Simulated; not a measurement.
# ScPt$_{3}$: one input, then a changed one

The geometry is COD entry 1523300, unchecked; take it as a test cell.

First run: DFT, PBE, PAW with the program's default frozen-core files, scalar-relativistic.

Command: `dft run input.yaml --threads 1 --pin off --max-ram 3072MiB --backend cpu --events-out ev --progress --plain --runs-dir out` The run took 46 s on 1 thread of Intel(R) Xeon(R) Platinum 8488C (Sapphire Rapids), with other jobs on the host.

```yaml
crystal:
  lattice:
    - [3.954, 0.0, 0.0]
    - [0.0, 3.954, 0.0]
    - [0.0, 0.0, 3.954]
  atoms:
    - { symbol: Sc, position: [0.0, 0.0, 0.0] }
    - { symbol: Pt, position: [0.0, 0.5, 0.5] }
    - { symbol: Pt, position: [0.5, 0.0, 0.5] }
    - { symbol: Pt, position: [0.5, 0.5, 0.0] }
kpoints:
  mp_grid: { grid: [9, 9, 9] }
  band_path:
    path:
      - [0.0, 0.0, 0.0]
      - [0.0, 0.5, 0.0]
      - [0.5, 0.5, 0.0]
      - [0.0, 0.0, 0.0]
      - [0.5, 0.5, 0.5]
      - [0.0, 0.5, 0.0]
      - [0.5, 0.5, 0.5]
      - [0.5, 0.5, 0.0]
    npoints: 14
scf:
  occupations: { method: fermi_dirac, width: 0.03 }
hamiltonian:
  xc: pbe
  pseudopotentials: { kind: paw }
output:
  forces: true
  stress: true
  eigenvalues: true
  efg: { contact_densities: true }
  populations: true
  bader: true
  dos: { projected: true, de: 0.2, e_range: [-14, 8] }
  write_density: true
  write_potential: true
  elf: true
  volumetric_format: npy
```

Result: converged; pressure 8.65 GPa; 6 SCF iterations.

Spin polarisation is left out, and whether a magnetic state lies lower isn't shown here.

Spin–orbit coupling is left out, though it moves levels of the heavy atoms by tenths of an eV or more.

The input is then changed:

```diff
@@ -10,5 +10,5 @@
     - { symbol: Pt, position: [0.5, 0.5, 0.0] }
 kpoints:
-  mp_grid: { grid: [9, 9, 9] }
+  mp_grid: { grid: [9, 9, 9], shift: [0.5, 0.5, 0.5] }
   band_path:
     path:
@@ -33,9 +33,3 @@
   efg: { contact_densities: true }
   populations: true
-  bader: true
-  dos: { projected: true, de: 0.2, e_range: [-14, 8] }
-  write_density: true
-  write_potential: true
-  elf: true
-  volumetric_format: npy
```

Q: Predict the outcome of the changed run.

A: It converged; energy at zero smearing +1.4 meV/atom from the first run; pressure 8.39 GPa; 6 SCF iterations.

The results part of its log:

```
SCF 1 converged in 6 iterations: F = -39708.969183 eV  dr2 = 1.50e-8
  greatest PAW one-centre occupation: 1.000 electrons in one spin orbital (limit 2), on the Pt atom at site 3 (counted from 0), in its partial waves of l = 0
NSCF: frozen V_eff on 99 k-points
SCF converged after 6 iterations
Free energy (F): -39708.969183 eV
Harris-Foulkes:  -39708.969183 eV  (|F-HF|=9.27e-9)
Internal energy: -39708.959365 eV  (E = F + TS)
E sigma→0 (E₀):  -39708.964274 eV
Entropy (-TS):   -0.009818 eV (-2.455 meV/atom)
Fermi energy:    20.834353 eV
--- Per-component energies (eV) ---
  E_band       = -557.300489
  E_kinetic    = 2182.061906
  E_local      = -5384.925056  (includes V_loc(G=0)·N_el)
  E_nonlocal   = 677.728860
  E_hartree    = 1997.157349
  E_xc         = -894.992703
  E_vxc        = -1044.793173  (∫ρ·V_xc dr)
  E_paw        = -29316.942109  (= ΣΔE_a)
  E_vpaw       = -981.679576  (= ΣTr[D̂ρ^β])
  E_aug_tail   = 0.000610  (compensation charges beyond the density's cutoff)
  E_ewald      = -8969.048222
  E_smearing   = -0.009818  (= −TS)
  E_closure    = -0.000000  (closes the sum)
  Σ components = -39708.969183   (vs F -39708.969183, Δ=0.00e0)
--- Forces (eV/Å), atoms counted from 1 ---
  atom   1  Sc    -0.00000000    -0.00000000    -0.00000000
  atom   2  Pt     0.00000000    -0.00000000     0.00000000
  atom   3  Pt     0.00000000    -0.00000000     0.00000000
  atom   4  Pt     0.00000000    -0.00000000    -0.00000000
  max |Σ_I F_I| component: 1.93e-28 eV/Å
--- Stress (GPa, compression-positive) ---
        8.390723       0.000000       0.000000
       -0.000000       8.390723       0.000000
        0.000000       0.000000       8.390723
  P = ⅓ Tr σ = 8.3907 GPa (83.907 kbar)
--- PAW observables at the nuclei: V_zz in 10²¹ V/m², potentials from the cell's mean, atoms counted from 1 ---
  atom   1  Sc V_zz =    +0.000000   η = 0.0000   by run symmetry: forbidden
            electrostatic potential = -2384.475344 V   contact ρ = 48561.392311 e/Å³
  atom   2  Pt V_zz =    -6.098715   η = 0.0000   by run symmetry: allowed
            electrostatic potential = -16125.468638 V   contact ρ = 12084572.546722 e/Å³
  atom   3  Pt V_zz =    -6.098715   η = 0.0000   by run symmetry: allowed
            electrostatic potential = -16125.468638 V   contact ρ = 12084572.546722 e/Å³
  atom   4  Pt V_zz =    -6.098715   η = 0.0000   by run symmetry: allowed
            electrostatic potential = -16125.468638 V   contact ρ = 12084572.546722 e/Å³
--- Band table (eV; the first three rows and the last of 35) ---
  k-point 0: bands = ["-77.4915", "-77.4629", "-77.4629", "-31.8573", "-31.8488", "-31.8488", "-31.6711", "-31.6711", "-31.6654", "-31.5749", "-31.5660", "-31.5660", "-28.0620", "-6.7257", "-6.7233", "-6.7233", "11.8731", "14.5849", "14.8678", "14.8678", "15.1076", "15.1308", "15.1308", "18.0238", "18.1343", "18.1343", "19.7810", "19.7810", "20.7572", "20.9240", "20.9240", "21.3028", "22.9748", "23.3369", "23.3369", "24.3513", "24.3513", "25.3733", "25.3733"]
  k-point 1: bands = ["-77.4900", "-77.4644", "-77.4629", "-31.8528", "-31.8394", "-31.8286", "-31.6784", "-31.6738", "-31.6619", "-31.5953", "-31.5726", "-31.5707", "-28.0597", "-6.7381", "-6.7262", "-6.7253", "12.1860", "14.7755", "14.9795", "15.1046", "15.2174", "15.3249", "15.3458", "17.8522", "18.1999", "18.2125", "19.5291", "19.8002", "20.0240", "20.0988", "20.5403", "21.2528", "21.7633", "23.3824", "23.5044", "24.0623", "24.4731", "25.1828", "26.0139"]
  k-point 2: bands = ["-77.4872", "-77.4672", "-77.4629", "-31.8378", "-31.8229", "-31.7983", "-31.6882", "-31.6803", "-31.6595", "-31.6266", "-31.5828", "-31.5827", "-28.0563", "-6.7580", "-6.7296", "-6.7284", "12.7718", "15.0891", "15.1671", "15.4078", "15.5332", "15.7027", "15.7729", "17.5718", "18.2240", "18.2583", "19.0020", "19.0849", "19.1913", "19.7678", "20.1178", "20.2681", "21.2264", "23.1294", "23.2281", "23.8282", "24.2435", "25.1230", "27.0456"]
  k-point 34: bands = ["-77.4724", "-77.4724", "-77.4724", "-31.9567", "-31.8178", "-31.8178", "-31.8178", "-31.5882", "-31.5882", "-31.5674", "-31.5674", "-31.5674", "-28.0579", "-6.7472", "-6.7472", "-6.7472", "14.3297", "14.3297", "14.3297", "15.0065", "17.1293", "17.1293", "17.1293", "18.0629", "18.0629", "18.0629", "18.7035", "18.7035", "20.5424", "20.9246", "20.9246", "20.9246", "21.2785", "21.2785", "21.2785", "23.5529", "23.5529", "23.5529", "24.8620"]
--- Löwdin populations: 4 sites ---
  site symbol       q [e]
     0     Sc     10.8506
     1     Pt     17.8784
     2     Pt     17.8784
     3     Pt     17.8784
  spilling = 0.007910 (of n_electrons = 65.000000)
```
